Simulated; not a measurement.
Nb2C: what symmetry allows forces and stress to be

```xyz
3
Lattice="3.2740 0.0097 0.1259 -1.6286 2.7816 -0.0586 0.1998 0.0080 5.0687" Properties=species:S:1:pos:R:3 pbc="T T T"
Nb    1.7575    0.9354    3.9766
Nb    0.0878    1.8640    1.1594
C     0.0000    0.0000    0.0000
```

Computed with DFT PBE, scalar-relativistic, plane waves, PAW.

Plane waves to 420 eV, a k mesh through Γ of 14×14×8 on the computed 3-atom cell and Gaussian smearing (0.10 eV); no spin polarisation.

This distorted cell has space group P-1, with 2 operations.

**Question.** Without a calculation: in which directions can each atom feel a force?

**Answer.** A force must be left unchanged by every operation that keeps its atom in place, so it lies in the space that those operations leave fixed. Atoms that the group maps onto each other feel forces of one size.
```tsv
atom	site symmetry	operations at the site	equivalent to atom	allowed force (Cartesian)
Nb1	1	1	1	any direction
Nb2	1	1	1	any direction
C3	-1	2	3	none
```

That leaves 3 independent force components of 9. A relaxation in this cell that keeps the symmetry moves the atoms in these directions alone.

**Question.** And the stress tensor?

**Answer.** It must be invariant under the point group, which leaves 6 independent components.

**Question.** Do the computed values obey this?

**Answer.** Yes. Forces (eV/Å):
```
Nb1  1.101  0.197 -1.577
Nb2 -1.101 -0.197  1.577
C3   0.000  0.000  0.000
```

Stress (GPa, compression positive, xx yy zz yz xz xy): -10.75 -7.01 -3.53 -1.95 -10.76 1.67. The program imposes the same operations on density, forces and stress, so this confirms the analysis and is no independent test of the calculation.

Run time: the PBE single point behind this (3 atoms in its input) took 19 s of wall time on one thread (processor not recorded). The program was a development build.
